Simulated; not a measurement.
# TiP (P6_3/mmc) in the unnamed code: band structure with HSE06

Aim: the band structure of TiP with HSE06.

All numbers are computed with the unnamed code; they aren't measurements. Logs are shortened: lines on timing, memory, paths and dates and some standing lists are left out, and cuts for length are marked.

### Step 1. The crystal as given

The structure is hexagonal, space group P6_3/mmc (No. 194). Conventional cell: a = 4.234 Å, b = 4.234 Å, c = 4.871 Å, α = 90.00°, β = 90.00°, γ = 120.00°. Ti (site symmetry -6m2) has 5 P at 2.44 Å as nearest neighbours. P (site symmetry -6m2) is surrounded by 5 Ti at 2.44 Å.

The cell comes from a database or a generator and needn't be the stable form of this composition.

### Step 2. Band structure, HSE06

The input, input:

```
crystal:
  lattice:
    - [4.2339101657, 0.0, 0.0]
    - [-2.1169550828, 3.6666737608, 0.0]
    - [0.0, 0.0, 4.870924]
  atoms:
    - { symbol: Ti, position: [0.3333333333, 0.6666666667, 0.25] }
    - { symbol: Ti, position: [0.6666666667, 0.3333333333, 0.75] }
    - { symbol: P, position: [0.6666666667, 0.3333333333, 0.25] }
    - { symbol: P, position: [0.3333333333, 0.6666666667, 0.75] }
hamiltonian:
  xc: hse06
  pseudopotentials: { kind: paw }
kpoints:
  mp_grid: { grid: [6, 6, 4] }
  band_path:
    path:
      - [[0.0, 0.0, 0.0], [0.5, 0.0, 0.0], [0.3333333333, 0.3333333333, 0.0], [0.0, 0.0, 0.0], [0.0, 0.0, 0.5], [0.5, 0.0, 0.5], [0.3333333333, 0.3333333333, 0.5], [0.0, 0.0, 0.5]]
      - [[0.5, 0.0, 0.5], [0.5, 0.0, 0.0]]
      - [[0.3333333333, 0.3333333333, 0.0], [0.3333333333, 0.3333333333, 0.5]]
    npoints: 4
scf:
  occupations: { method: fermi_dirac, width: 0.05 }
  n_extra_bands: 10
output:
  forces: true
  stress: true
  eigenvalues: true
  fatbands: false
```

Potentials or basis: unnamed-code PAW.

What it wrote:

```text
Warning: output.stress: scf.convergence.dr2_threshold = 1e-7 eV (the SCF's general default) is looser than the 4e-10 eV advised for a printed stress (1e-10 eV for each atom of the cell: 4). What an SCF threshold leaves in a stress goes as its square root, and in the free energy as the threshold itself, and one threshold admits the most on a small cell: of the crystals measured, under no hybrid functional and no lock of the moments, on runs that ended without the residual-converged pass, on stresses that held no estimate of that error, the worst erred by over 100 MPa in a component at 1e-7 eV an atom and by under 5 at 1e-10. Set scf.convergence.dr2_threshold to 4e-10 eV or tighter. The threshold is an SCF's pass mark: one that does not reach it within its budget of iterations ends unconverged, or closes short of it on a stop that the run arms, and scf.convergence.dr2_threshold's page says what that costs each kind of run
Warning: output.stress: scf.exx.energy_threshold = 1e-6 eV is looser than the 4e-8 eV advised for a stress under a hybrid functional (1e-8 eV for each atom of the cell: 4). Every SCF of the exchange loop can meet its threshold on dr2 while the loop round them stops early: no threshold on dr2 bounds what that leaves in the stress. Set scf.exx.energy_threshold to 4e-8 eV or tighter. The threshold is the loop's pass mark: a loop that does not reach it within its budget of cycles ends unconverged, and scf.exx.energy_threshold's page has the law
scf.n_extra_bands = 10 over 17 filled bands (N_el = 34.0): the run solves 27 bands
GPUs: using 1 of 1 available (devices: 1).
Engine: dft, x86_64-unknown-linux-gnu
Pseudopotentials: kind: paw
Pseudopotential: Ti, paw, valence charge 12, recommended cutoff 420 eV (normal), Ti.paw
Pseudopotential: P, paw, valence charge 5, recommended cutoff 420 eV (normal), P.paw
Functional definition: HSE06
  parameter a = 0.25
  parameter omega = 0.11/bohr
  exchange = pbe_x - a*pbe_x_sr(omega) + a*exact_x_sr(omega)
  correlation = pbe_c
device memory: the entry about to start is reckoned to put 0.8 GiB on a device that reports 41.2 GiB free (of which the cap on the GPU budget leaves the run 18.0 GiB)
GPU FFT provider: cuFFT
GPU libraries: cuBLAS 13.8.2, cuFFT 12.4.0, cuSOLVER 12.3.4
Crystal: 4 atoms, lattice volume = 75.618 Å³
Basis set: ecut = 420 eV, 1475 PW (Γ), exchange–correlation on 60×60×72 points (8 copies of the dense FFT grid, shifted against one another)
Bands: 27, of which v1, the nominal top of the filled ones, is band 17 counted from 1 (16 counted from 0)
Symmetry: 24 space group operations
Space group: P63/mmc (ITA 194), of the structure as read, at distance tolerance 4.2e-5 Å
k-points: 21 of 144
Non-local potential: Ti, projectors of the file, l = 0: 3, l = 1: 2, l = 2: 3, l = 3: 1
Non-local potential: P, projectors of the file, l = 0: 2, l = 1: 2, l = 2: 2
PAW form: soft (Blöchl's): semilocal exchange-correlation on the pseudo side does not see the compensation charge
PAW frozen core: Ti, regenerated for the run's functional, and the local potential with it (the file was generated under x = pbe(κ = 0.804, μ = 0.2195149727645171), c = pbe(β = 0.06672455060314922))
PAW frozen core: P, regenerated for the run's functional, and the local potential with it (the file was generated under x = pbe(κ = 0.804, μ = 0.2195149727645171), c = pbe(β = 0.06672455060314922))
PAW one-centre angular grid: Ti, 590 points (default); XC on 64 Gauss nodes
PAW one-centre angular grid: P, 110 points (default); XC on 64 Gauss nodes
Initial density: superposition of atomic densities (neutral atoms: chi_scale 0, normalization atom), corrected by the library's trained network
Initial wavefunctions: pseudopotential atomic-orbital guess
GPU buffer pool allocated for 32400 grid points (all kernels)
GPU transforms: local potential and band sums: pruned to the plane-wave sphere, on 30×30×36
Functional: x = pbe(κ = 0.804, μ = 0.2195149727645171), c = pbe(β = 0.06672455060314922), warm-up for x = pbe(κ = 0.804, μ = 0.2195149727645171) + 0.25 (exact − pbe) at short range (hse, ω = 0.20786987370883472 Å⁻¹), c = pbe(β = 0.06672455060314922); HSE06 as pw.x's `hse` composes it (authors' and Libxc's form: `xc: wpbeh`)
SCF iter   1: F=—  HF=-6514.384368 eV  |F-HF|=—  |Δ(HF+E_count)|=         —  Δρ=5.84e-3  dr2=2.00e-2  ethr=1.77e-3  ⟨swp⟩=7.0  Hψ=2394  notcnv=0
preconditioner: auto → Kerker (q_TF=auto, 2.388 Å⁻¹)  [metal: Δε(μ)=0.018 eV  Ē_g=7.032 eV  σ=0.050 eV  W_gap=0.09  n_scr=20 (ndim 8)  ℏωp=18.1 eV  f_vac=0.011  D(μ)=6.19/eV (n_scr^D=70)]
SCF iter   2: F=—  HF=-6514.381684 eV  |F-HF|=—  |Δ(HF+E_count)|=   2.68e-3  Δρ=2.56e-3  dr2=2.82e-3  ethr=5.89e-5  ⟨swp⟩=5.6  Hψ=1452  notcnv=0  defer=13
SCF iter   3: F=—  HF=-6514.381897 eV  |F-HF|=—  |Δ(HF+E_count)|=   2.14e-4  Δρ=9.47e-4  dr2=5.83e-4  ethr=8.30e-6  ⟨swp⟩=3.4  Hψ=1243  notcnv=0  defer=1
iter 4 solved again at ethr=1.21e-7 eV; its pass at ethr=1.71e-6 eV (dr2=4.11e-5 eV) is discarded
SCF iter   4: F=—  HF=-6514.382123 eV  |F-HF|=—  |Δ(HF+E_count)|=   2.26e-4  Δρ=2.72e-4  dr2=4.02e-5  ethr=1.21e-7  ⟨swp⟩=3.0  Hψ=2072  notcnv=0
SCF iter   5: F=—  HF=-6514.382198 eV  |F-HF|=—  |Δ(HF+E_count)|=   7.53e-5  Δρ=5.82e-5  dr2=3.86e-6  ethr=1.18e-7  ⟨swp⟩=3.2  Hψ=1113  notcnv=0
[... 21 lines left out ...]
SCF iter   3: F=—  HF=-6514.110713 eV  |F-HF|=—  |Δ(HF+E_count)|=   1.93e-2  Δρ=3.66e-3  dr2=1.45e-2  ethr=1.56e-5  ⟨swp⟩=4.6  Hψ=1804  notcnv=0
SCF iter   4: F=—  HF=-6514.107197 eV  |F-HF|=—  |Δ(HF+E_count)|=   3.52e-3  Δρ=1.87e-3  dr2=2.97e-3  ethr=1.56e-5  ⟨swp⟩=3.1  Hψ=1222  notcnv=0
SCF iter   5: F=—  HF=-6514.106533 eV  |F-HF|=—  |Δ(HF+E_count)|=   6.64e-4  Δρ=3.15e-4  dr2=2.57e-4  ethr=3.44e-6  ⟨swp⟩=3.9  Hψ=1429  notcnv=0
SCF iter   6: F=—  HF=-6514.107012 eV  |F-HF|=—  |Δ(HF+E_count)|=   4.80e-4  Δρ=2.53e-4  dr2=4.67e-5  ethr=1.99e-7  ⟨swp⟩=4.6  Hψ=1401  notcnv=0
SCF iter   7: F=-6514.107082 eV  HF=-6514.107084 eV  |F-HF|=2.08e-6  |Δ(HF+E_count)|=   7.14e-5  Δρ=1.78e-4  dr2=1.78e-5  ethr=3.25e-8  ⟨swp⟩=4.6  Hψ=1361  notcnv=0
SCF 2 stopped early in 7 iterations: F = -6514.107082 eV  dr2 = 1.78e-5
hybrid outer 1: dexx = +2.250e-2 eV, tail = 9.36e-5 eV
GPU FFT provider: cuFFT
GPU libraries: cuBLAS 13.8.2, cuFFT 12.4.0, cuSOLVER 12.3.4
GPU buffer pool allocated for 32400 grid points (all kernels)
GPU transforms: local potential and band sums: pruned to the plane-wave sphere, on 30×30×36
Exchange kernel: α = 0.2500, screened, ω = 0.2079 Å⁻¹, Wigner–Seitz truncation, v(0) = 1046.1642 eV·Å³, q-mesh 6×6×4, nearest image of the exchange supercell L = 19.48 Å, pair-density grid 18×18×24, without the augmentation charges, whose exchange is taken in its separable form by FFT convolution over the k-point mesh (sized by the pseudopotential files, 25×25×36 at the most), smooth part of the exact exchange by density-matrix convolution in up to 3.89 GiB of GPU memory as planned if the GPU has room (build and FFT work areas not counted)
Frozen-core exchange: fock
SCF iter   1: F=—  HF=-6514.106229 eV  |F-HF|=—  |Δ(HF+E_count)|=         —  Δρ=1.02e-4  dr2=5.13e-6  ethr=1.38e-6  ⟨swp⟩=3.9  Hψ=1360  notcnv=0
preconditioner: auto → Kerker (q_TF=auto, 2.388 Å⁻¹)  [metal: Δε(μ)=0.041 eV  Ē_g=8.368 eV  σ=0.050 eV  W_gap=0.20  n_scr=20 (ndim 8)  ℏωp=18.1 eV  f_vac=0.000  D(μ)=5.75/eV (n_scr^D=70)]
SCF iter   2: F=—  HF=-6514.106233 eV  |F-HF|=—  |Δ(HF+E_count)|=   3.75e-6  Δρ=8.23e-5  dr2=3.89e-6  ethr=1.22e-8  ⟨swp⟩=3.5  Hψ=1062  notcnv=0
SCF iter   3: F=—  HF=-6514.106233 eV  |F-HF|=—  |Δ(HF+E_count)|=   2.68e-8  Δρ=3.43e-5  dr2=7.21e-7  ethr=1.08e-8  ⟨swp⟩=2.9  Hψ=972  notcnv=0  defer=1
SCF iter   4: F=—  HF=-6514.106233 eV  |F-HF|=—  |Δ(HF+E_count)|=   7.42e-8  Δρ=1.47e-5  dr2=3.16e-7  ethr=2.03e-9  ⟨swp⟩=4.0  Hψ=1152  notcnv=0
SCF iter   5: F=—  HF=-6514.106233 eV  |F-HF|=—  |Δ(HF+E_count)|=   4.28e-8  Δρ=3.94e-6  dr2=2.14e-8  ethr=8.75e-10  ⟨swp⟩=3.4  Hψ=1074  notcnv=0  defer=1
SCF iter   6: F=-6514.106233 eV  HF=-6514.106233 eV  |F-HF|=3.88e-9  |Δ(HF+E_count)|=   9.39e-9  Δρ=2.41e-6  dr2=7.76e-9  ethr=5.66e-11  ⟨swp⟩=4.9  Hψ=1564  notcnv=0  defer=2
SCF 3 converged in 6 iterations: F = -6514.106233 eV  dr2 = 7.76e-9
  Residual-converged pass: ⟨swp⟩=3.0  Hψ=1044  notcnv=0  max |occ|·‖R‖ = 2.4e-6 eV (tolerance 2.4e-6 eV)  dr2=8.03e-9  dr2_onsite=2.14e-10  max |Δocc| = 1.3e-11
hybrid outer 2: dexx = +6.406e-6 eV, tail = 4.95e-8 eV, Δε = 5.54e-3 eV (about 1.59e-4 eV left of the loop's levels)
device memory: the entry about to start is reckoned to put 0.6 GiB on a device that reports 17.2 GiB free
NSCF: frozen V_eff on 39 k-points, pencils in batches of 32, up to order 120
hybrid SCF converged: 2 outer / 13 inner (+9 warm-up), last move |dexx| = 6.41e-6 eV, tail = 4.95e-8 eV
Stability not checked: this state was not tested for a lower state beside it, because the functional holds exact exchange (a hybrid, or Hartree-Fock), whose exchange loop this test does not read (fock_operator; see scf.lower_state_search)
Free energy (F): -6514.106233 eV
Frozen-core exchange: fock
Harris-Foulkes:  -6514.106233 eV  (|F-HF|=3.88e-9)
Internal energy: -6514.061837 eV  (E = F + TS)
E sigma→0 (E₀):  -6514.084035 eV
Entropy (-TS):   -0.044396 eV (-11.099 meV/atom)
Fermi energy:    9.978649 eV
--- Per-component energies (eV) ---
  E_band       = -456.166957
  E_kinetic    = 688.117069
  E_local      = -2338.020579  (includes V_loc(G=0)·N_el)
  E_nonlocal   = 78.625383
  E_hartree    = 949.130631
  E_xc         = -259.615496
  E_vxc        = -296.213346  (∫ρ·V_xc dr)
  E_exx        = -95.130489  (= α·E_x^exact, valence–valence)
  E_paw        = -3197.685089  (= ΣΔE_a)
  E_vpaw       = -296.674349  (= ΣTr[D̂ρ^β])
  E_aug_tail   = 0.000234  (compensation charges beyond the density's cutoff)
  E_ewald      = -2338.988322
  E_core_change = -0.495180  (= ΣΔE_core)
  E_smearing   = -0.044396  (= −TS)
  E_closure    = 0.000002  (closes the sum)
  Σ components = -6514.106233   (vs F -6514.106233, Δ=0.00e0)
--- Forces (eV/Å), atoms counted from 1 ---
  atom   1  Ti    -0.00000000    -0.00000000     0.00000000
  atom   2  Ti     0.00000000     0.00000000     0.00000000
  atom   3  P     -0.00000000    -0.00000000     0.00000000
  atom   4  P      0.00000000     0.00000000     0.00000000
  max |Σ_I F_I| component: 5.78e-19 eV/Å
--- Stress (GPa, compression-positive) ---
       -2.554614       0.000000       0.000000
       -0.000000      -2.554614       0.000000
        0.000000       0.000000      -2.429065
  P = ⅓ Tr σ = -2.5128 GPa (-25.128 kbar)
--- Band table (eV; the first three rows and the last of 21) ---
  k-point 0: bands = ["-52.4213", "-52.4009", "-27.1518", "-27.1132", "-27.1132", "-27.0558", "-27.0558", "-27.0159", "-3.9327", "-1.5704", "4.7597", "5.5555", "5.5555", "6.3891", "6.3891", "9.3107", "9.3107", "9.7776", "10.3004", "11.7583", "11.7583", "13.0350", "13.8374", "13.8374", "14.3940", "14.7658", "15.2233"]
  k-point 1: bands = ["-52.4184", "-52.4039", "-27.1325", "-27.1050", "-27.1050", "-27.0645", "-27.0645", "-27.0365", "-3.5416", "-1.7827", "4.5252", "5.5274", "5.5274", "6.0235", "6.0235", "7.3720", "10.1144", "10.1144", "11.6522", "11.9271", "11.9271", "13.8642", "13.8642", "13.9371", "14.8680", "15.1502", "15.1502"]
  k-point 2: bands = ["-52.4112", "-52.4112", "-27.0852", "-27.0852", "-27.0849", "-27.0849", "-27.0849", "-27.0849", "-2.5931", "-2.5931", "5.2115", "5.2115", "5.6198", "5.6198", "5.6198", "5.6198", "11.4507", "11.4507", "11.4507", "11.4507", "12.8040", "12.8040", "14.4482", "14.4482", "14.4482", "14.4482", "16.5312"]
  k-point 20: bands = ["-52.4105", "-52.4105", "-27.1559", "-27.1559", "-27.0983", "-27.0983", "-27.0257", "-27.0257", "-1.7726", "-1.7726", "3.6638", "3.6638", "5.4191", "5.4191", "6.6925", "6.6925", "9.6612", "9.6612", "11.7204", "11.7204", "12.0474", "12.0474", "12.4741", "12.4741", "15.5658", "15.5658", "17.0563"]
```

It took 1.7 min on 1 × NVIDIA H100 80GB HBM3 with 2 threads of AMD EPYC 7R13 (Zen 3), shared host; peak memory 2.6 GiB.

Results:

```yaml
Free_energy: -6514.1062 eV
Pressure: -2.5 GPa
Band_gap_on_the_k_mesh: none (metal or under the smearing width)
```

Stress tensor (GPa, compression positive):
```
-2.55  0.00  0.00
 0.00 -2.55  0.00
 0.00  0.00 -2.43
```

Levels at the corners of the path, in eV from the Fermi level:
```tsv
point	band 15	band 16	band 17	band 18	band 19	band 20
Γ	-3.59	-0.67	-0.67	-0.20	0.32	1.78
M	-3.50	-1.74	-1.31	-0.35	0.92	1.17
K	-3.80	-1.96	-1.45	-1.13	0.91	1.11
Γ	-3.59	-0.67	-0.67	-0.20	0.32	1.78
A	-4.36	-4.36	1.47	1.47	1.47	1.47
L	-3.74	-3.74	0.26	0.26	1.00	1.00
H	-3.29	-3.29	-0.32	-0.32	1.74	1.74
A	-4.36	-4.36	1.47	1.47	1.47	1.47
L	-3.74	-3.74	0.26	0.26	1.00	1.00
M	-3.50	-1.74	-1.31	-0.35	0.92	1.17
K	-3.80	-1.96	-1.45	-1.13	0.91	1.11
H	-3.29	-3.29	-0.32	-0.32	1.74	1.74
```

Caveat: the PAW data sets come from PBE, with cores solved anew for the run's functional, which leaves a small shift of forces and pressure; the thresholds are loose for stress.
